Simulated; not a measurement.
Density of states of KHgAs (P6_3/mmc, a = 4.558 Å, b = 4.558 Å, c = 9.949 Å, α = 90.00°, β = 90.00°, γ = 120.00°), in states per eV and primitive cell, averaged over bins of 0.3 eV. Level of theory: DFT r2SCAN, scalar-relativistic, plane waves, PAW.

Settings: cutoff 500 eV, Γ-centred mesh 9×9×4 on the computed 6-atom cell, Gaussian smearing of 0.10 eV; no spin polarisation.

The cell is relaxed at this level. The states (both spins) are summed by tetrahedra on a 14×14×6 mesh at the self-consistent density. Energies are bin centres; the table starts no lower than −8 eV and ends at 6 eV, or lower where the solved bands end.

The gap is zero at this level, with almost no states at the Fermi level.

| E − E_F (eV) | total | Hg 5d | As 4p | Hg 6s | K 4s |
| --- | --- | --- | --- | --- | --- |
| -7.90 | 13.66 | 12.32 | 1.15 | 0.13 | 0.01 |
| -7.60 | 26.53 | 25.43 | 0.91 | 0.09 | 0.03 |
| -7.30 | 16.49 | 16.09 | 0.02 | 0.15 | 0.11 |
| -7.00 | 8.67 | 7.26 | 0.13 | 0.37 | 0.15 |
| -6.70 | 1.32 | 1.09 | 0.01 | 0.02 | 0.01 |
| -6.40 | 0.00 | 0.00 | 0.00 | 0.00 | 0.00 |
| -6.10 | 0.00 | 0.00 | 0.00 | 0.00 | 0.00 |
| -5.80 | 0.01 | 0.00 | 0.00 | 0.00 | 0.00 |
| -5.50 | 3.87 | 0.32 | 1.42 | 1.91 | 0.07 |
| -5.20 | 1.97 | 0.20 | 0.71 | 0.88 | 0.02 |
| -4.90 | 1.38 | 0.15 | 0.48 | 0.58 | 0.01 |
| -4.60 | 1.09 | 0.12 | 0.38 | 0.44 | 0.01 |
| -4.30 | 0.89 | 0.10 | 0.31 | 0.34 | 0.01 |
| -4.00 | 0.77 | 0.08 | 0.26 | 0.29 | 0.01 |
| -3.70 | 0.66 | 0.07 | 0.22 | 0.24 | 0.01 |
| -3.40 | 0.57 | 0.05 | 0.19 | 0.20 | 0.01 |
| -3.10 | 0.92 | 0.05 | 0.50 | 0.18 | 0.05 |
| -2.80 | 1.88 | 0.06 | 1.33 | 0.14 | 0.18 |
| -2.50 | 2.03 | 0.07 | 1.50 | 0.12 | 0.16 |
| -2.20 | 2.77 | 0.10 | 2.06 | 0.15 | 0.24 |
| -1.90 | 3.98 | 0.14 | 3.13 | 0.13 | 0.29 |
| -1.60 | 3.56 | 0.13 | 2.83 | 0.13 | 0.19 |
| -1.30 | 4.24 | 0.15 | 3.49 | 0.09 | 0.19 |
| -1.00 | 5.98 | 0.21 | 5.28 | 0.02 | 0.09 |
| -0.70 | 2.29 | 0.11 | 2.03 | 0.00 | 0.01 |
| -0.40 | 0.74 | 0.06 | 0.61 | 0.00 | 0.00 |
| -0.10 | 0.41 | 0.04 | 0.33 | 0.00 | 0.00 |
| 0.20 | 0.11 | 0.01 | 0.08 | 0.01 | 0.00 |
| 0.50 | 0.26 | 0.02 | 0.15 | 0.04 | 0.01 |
| 0.80 | 0.34 | 0.02 | 0.18 | 0.07 | 0.01 |
| 1.10 | 0.53 | 0.02 | 0.26 | 0.12 | 0.03 |
| 1.40 | 1.14 | 0.03 | 0.44 | 0.28 | 0.10 |
| 1.70 | 4.86 | 0.06 | 1.11 | 0.85 | 0.64 |
| 2.00 | 4.81 | 0.05 | 0.98 | 0.67 | 0.50 |
| 2.30 | 3.57 | 0.03 | 0.80 | 0.51 | 0.45 |
| 2.60 | 2.99 | 0.02 | 0.66 | 0.38 | 0.48 |
| 2.90 | 3.19 | 0.02 | 0.68 | 0.40 | 0.67 |
| 3.20 | 2.43 | 0.02 | 0.65 | 0.38 | 0.55 |
| 3.50 | 1.62 | 0.01 | 0.47 | 0.26 | 0.32 |
| 3.80 | 1.06 | 0.00 | 0.22 | 0.09 | 0.24 |
| 4.10 | 1.64 | 0.00 | 0.17 | 0.04 | 0.31 |
| 4.40 | 3.01 | 0.02 | 0.22 | 0.11 | 0.40 |
| 4.70 | 2.77 | 0.02 | 0.16 | 0.09 | 0.44 |
| 5.00 | 3.22 | 0.02 | 0.19 | 0.11 | 0.54 |
| 5.30 | 4.71 | 0.02 | 0.21 | 0.10 | 0.71 |
| 5.60 | 4.19 | 0.01 | 0.19 | 0.09 | 0.59 |

The columns after the total are the main Löwdin projections on the occupied valence shells of the potentials; 2 others are left out. The rest of the total lies in those, in shells that are empty in the free atom, which aren't projected, and between the atoms.

Spin-orbit coupling is left out, which matters for the bands of heavy elements.

Cost: 1 run of about 6.1 core-minutes, on Arm Neoverse N1 (shared hosts).